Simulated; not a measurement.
MoSe2: a sublattice moved along a line

Level of theory: DFT PBE+D3(BJ), scalar-relativistic, plane waves, PAW. Cutoff 420 eV, Γ-centred 12×12×12 k-points, Gaussian smearing of 0.05 eV. No spin polarisation. Energies are free energies at this smearing, counted from the undisturbed cell; pressure is positive in compression.

Zero of the scan (as given, not relaxed at this level; it stands at 3.9 GPa; this form isn't the usual structure):

```
Mo Se
1.0
     1.64600    0.95032    6.46400
    -1.64600    0.95032    6.46400
     0.00000   -1.90064    6.46400
Mo Se
1 2
Direct
  0.66670 0.66670 0.66670
  0.25037 0.25037 0.25037
  0.41670 0.41670 0.41670
```

Every Mo atom is moved by x along the Cartesian unit vector (0.000, -0.763, -0.646); the cell and all other atoms stay fixed.

| x (Å) | ΔE (meV/cell) |
| --- | --- |
| -0.5000 | 2791.5 |
| -0.3750 | 1619.9 |
| -0.2500 | 723.2 |
| -0.1250 | 177.7 |
| 0.0000 | 0.0 |
| 0.1250 | 199.8 |
| 0.2500 | 800.0 |
| 0.3750 | 1855.3 |
| 0.4375 | 2583.7 |
| 0.5000 | 3471.9 |

Q: Predict the pressure (GPa) at each point.

A:
| x (Å) | pressure (GPa) |
| --- | --- |
| -0.5000 | 18.4 |
| -0.3750 | 12.4 |
| -0.2500 | 7.8 |
| -0.1250 | 4.9 |
| 0.0000 | 3.9 |
| 0.1250 | 5.0 |
| 0.2500 | 8.4 |
| 0.3750 | 14.5 |
| 0.4375 | 18.6 |
| 0.5000 | 23.7 |

Cost: 10 runs of about 6.5 core-minutes in all, on Intel Xeon 6975P-C (Granite Rapids) (shared hosts).